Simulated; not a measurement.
# BaS: from supercell energies to defect levels (Cr on the Ba site)

Level of theory: DFT PBE, scalar-relativistic, plane waves, PAW. Settings: 420 eV cutoff, 2×2×2 k-mesh, shifted by half a step, Gaussian smearing of 0.01 eV, collinear spin.

Host crystal, relaxed:

```yaml
crystal:
  lattice:
    - [0.00000, 3.21426, 3.21426]
    - [3.21426, 0.00000, 3.21426]
    - [3.21426, 3.21426, 0.00000]
  atoms:
    - { symbol: Ba, position: [0.00000, 0.00000, 0.00000] }
    - { symbol: S, position: [0.50000, 0.50000, 0.50000] }
```

The Cr on the Ba site was set at (0.000, 0.000, 0.000) of the host cell, in a supercell of 32 sites (1063 Å³), relaxed at fixed cell in each charge q. In charge +1 some atom moved by up to 0.5 Å, so the relaxed defect can differ in kind from the start: near the site, 6 S at 3.21 Å became 6 S at 2.70 Å (charge +1). The host's Kohn–Sham gap is 2.23 eV and its static dielectric constant 15.3 (mean). For each charge: the supercell's free energy over the neutral one with q electrons exchanged at the valence band top, F(q) − F(0) + qE_v; the image-charge term; and the term that aligns the potential far from the defect with the host's.

Spin-orbit coupling is left out, which matters for the bands and energies of heavy elements.

| q | F(q) − F(0) + qE_v (eV) | image charge (eV) | alignment (eV) |
| --- | --- | --- | --- |
| +1 | -1.154 | 0.133 | -0.389 |
| 0 | 0.000 | 0.000 | 0.000 |
| -1 | 1.431 | 0.133 | 0.241 |

Q: Add the terms and find the levels between neighbouring charges, ε(q/q′) = [A(q′) − A(q)]/(q − q′), with and without the two corrections.

A: A(q): -1.410 eV for +1, 0.000 eV for 0, 1.805 eV for -1.
```csv
level,corrected (eV over E_v),uncorrected (eV)
(+1/0),1.41,1.15
(0/-1),1.81,1.43
```

As a check, a point charge in a simple cubic cell of this volume has q²αe²/(2εL) = 0.131 q² eV (e² = 14.40 eV Å, α = 2.837, L = 10.20 Å); the shape of the real cell can change it somewhat. The term grows as q², so it pushes donor levels down and acceptor levels up. The program doubts the alignment for q = +1, -1, so levels beside it are uncertain by about that term.

Q: Which of these charges is lowest with the Fermi level at the valence band top, at mid-gap and at the conduction band bottom?

A: The line A(q) + qE_F that lies lowest gives the charge: +1 at E_F = 0.00 eV, +1 at E_F = 1.12 eV, -1 at E_F = 2.23 eV. In charge 0 the cell has partly filled levels, from a carrier spread over the host's bands, a defect level that the small cell broadens into a band, or a degenerate defect level that the symmetric start can't split, so the levels beside it are doubtful. Charges beyond those computed could lie lower near the band edges.

Q: The neutral defect forms at 5.63 eV with atoms taken from and returned to the elements. What are the formation energies at those three Fermi levels, and what share of sites would hold the defect at 1200 K with E_F at mid-gap, if the host still stood at that temperature?

A: E_f = E_f(0) + A(q) + qE_F = 4.22, 5.34, 5.20 eV. In the dilute limit the share is exp(−E_f/k_BT) = exp(−5.336/0.1034) = 3.9×10⁻²³, leaving out degeneracy and vibrational entropy. Both elements stand at their elemental potentials, a limit that the host or competing compounds often put out of reach. The small cell and the narrow Kohn–Sham gap leave errors of tenths of an eV or more, which change the share by orders of magnitude.

Timing: 7 of the runs behind this took 3.5 s to 2 min of wall time each (median 25 s), on 1 to 10 threads of various Arm Neoverse and Intel Xeon processors (where recorded). Of these: PBE single point, 7.5 s on 4 threads; PBE relaxation (3 runs), 1.8 to 2 min each on 4 threads. Launch command of the longest: `dft run input.yaml --threads 4 --pin off --max-ram 6144MiB --backend cpu --events-out ev --progress --plain --runs-dir out`. This isn't a like-for-like benchmark. Some machines were shared with other jobs. The program was a development build.
